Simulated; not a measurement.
TiRh:

```
Rh Ti
1.0
     3.11520    0.00000    0.00000
     0.00000    3.11520    0.00000
     0.00000    0.00000    3.11520
Rh Ti
1 1
Direct
  0.00000 0.00000 0.00000
  0.50000 0.50000 0.50000
```

The cell comes from a database or a generator and needn't be the stable form of this composition.

Program: an electronic-structure code. Alike in all runs: task band structure; potentials or basis all-electron LAPW, scalar-relativistic; no spin polarisation; cell as given; k mesh 9 × 9 × 9; smearing fermi-dirac 0.05 eV; basis error allowed 0.001 eV/atom.

Q: Order these runs on this cell by their pressure, lowest first.
A. level PBEsol; cutoff (eV) 263
B. level LDA; cutoff (eV) 262
C. level r2SCAN; cutoff (eV) 263

A: B (-13.1 GPa), A (-8.0 GPa), C (-4.5 GPa).

Time and hardware: 3 timed runs behind this needed 7.4 to 11 s of wall time each, on one thread of Intel Xeon 6975P-C (Granite Rapids) or Intel Xeon at 2.7 GHz. Shared hosts; development build.
